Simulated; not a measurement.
# TlSbO₃, space group R-3: a single point from a YAML input

With the program's Python interface.

Input file `scf.yaml`:
```yaml
crystal:
  lattice:
    - [2.666521, 1.539516, 7.24585]
    - [-2.666521, 1.539516, 7.24585]
    - [0.0, -3.079033, 7.24585]
  atoms:
    - { symbol: Tl, position: [0.621395, 0.621395, 0.621395] }
    - { symbol: Tl, position: [0.378605, 0.378605, 0.378605] }
    - { symbol: Sb, position: [0.833297, 0.833297, 0.833297] }
    - { symbol: Sb, position: [0.166703, 0.166703, 0.166703] }
    - { symbol: O, position: [0.830458, 0.448695, 0.067839] }
    - { symbol: O, position: [0.448695, 0.067839, 0.830458] }
    - { symbol: O, position: [0.067839, 0.830458, 0.448695] }
    - { symbol: O, position: [0.169542, 0.551305, 0.932161] }
    - { symbol: O, position: [0.932161, 0.169542, 0.551305] }
    - { symbol: O, position: [0.551305, 0.932161, 0.169542] }
kpoints:
  mp_grid: { kspacing: 0.4 }
hamiltonian:
  xc: lda
scf:
  occupations: { method: fixed }
output:
  forces: true
  stress: true
  eigenvalues: true
```

The cells in order, each with its output:

**Cell 1**
```python
import dft as az
import numpy as np
import yaml
```

**Cell 2**
```python
with open('scf.yaml') as handle:
    tree = yaml.safe_load(handle)
print('sections:', list(tree))
outcome = az.Session.from_dict(tree).plan(threads=1).execute()
summary = outcome.report
```
Output:
```text
sections: ['crystal', 'kpoints', 'hamiltonian', 'scf', 'output']
DeckWarning: basis.ecutwfc = 420 eV, auto-derived from the records' recommended cutoffs: set by Tl (normal level)
```

**Cell 3**
```python
summary['kpoints_frac'][:4]
```
Output:
```text
[[0.0, 0.0, 0.0], [0.0, 0.0, 0.25], [0.0, 0.0, -0.5], [0.0, 0.25, 0.25]]
```

**Cell 4**
```python
print(f'free energy      {summary["free_energy_ev"]:.5f} eV')
print(f'per atom         {summary["free_energy_ev"] / len(outcome.lattice.sites):.5f} eV')
print(f'SCF iterations   {summary["n_iterations"]}  (converged: {summary["converged"]})')
```
Output:
```text
free energy      -38293.51415 eV
per atom         -3829.35142 eV
SCF iterations   8  (converged: True)
```

**Cell 5**
```python
# pressure is a third of the trace
sigma = summary['stress_gpa']
voigt = [sigma[0][0], sigma[1][1], sigma[2][2], sigma[1][2], sigma[0][2], sigma[0][1]]
print('stress xx yy zz yz xz xy (GPa):', ' '.join(f'{s:.3f}' for s in voigt))
print('P =', round(10 * float(np.mean(voigt[:3])), 2), 'kbar')
```
Output:
```text
stress xx yy zz yz xz xy (GPa): -2.248 -2.248 -2.237 -0.000 0.000 0.000
P = -22.44 kbar
```

**Cell 6**
```python
gap = None if 'band_edges_ev' not in summary else summary['band_edges_ev'][1] - summary['band_edges_ev'][0]
print('gap on the k mesh:', 'withheld (metal, or smearing too wide to tell)' if gap is None else f'{gap:.3f} eV')
print('lowest empty less highest filled band, by band count:', round(summary['gap_by_band_count_ev'], 3), 'eV')
```
Output:
```text
gap on the k mesh: 2.511 eV
lowest empty less highest filled band, by band count: 2.511 eV
```

**Cell 7**
```python
# forces in eV per angstrom
forces = np.array(summary['forces_ev_ang'])
norms = np.linalg.norm(forces, axis=1)
print('largest force {:.4f} eV/A on atom {}'.format(norms.max(), norms.argmax()))
print(np.array2string(forces, precision=4, suppress_small=True))
```
Output:
```text
largest force 0.3303 eV/A on atom 0
[[-0.      0.     -0.3303]
 [ 0.     -0.      0.3303]
 [ 0.     -0.      0.0081]
 [-0.      0.     -0.0081]
 [-0.0481 -0.0402 -0.0645]
 [-0.0108  0.0617 -0.0645]
 [ 0.0588 -0.0215 -0.0645]
 [ 0.0481  0.0402  0.0645]
 [-0.0588  0.0215  0.0645]
 [ 0.0108 -0.0617  0.0645]]
```

Caveats:
- Total energies depend on the potentials; only differences at equal settings carry meaning.
- Spin-orbit coupling, left out here, can change this gap by several tenths of an eV, and inverted bands can meet off the mesh.
- The structure comes from a database of computed cells and needn't be a stable or known phase.
- Gaps and levels are Kohn-Sham values on a finite set of k-points, without spin-orbit coupling.
- Warnings are shown shortened and without file and line.
- The whole script took 4.3 s on 1 thread of AMD EPYC 9R14 (Zen 4), with other jobs on the host, peak memory 0.53 GiB.

(Lines on the test bed's own set-up are left out of the output.)
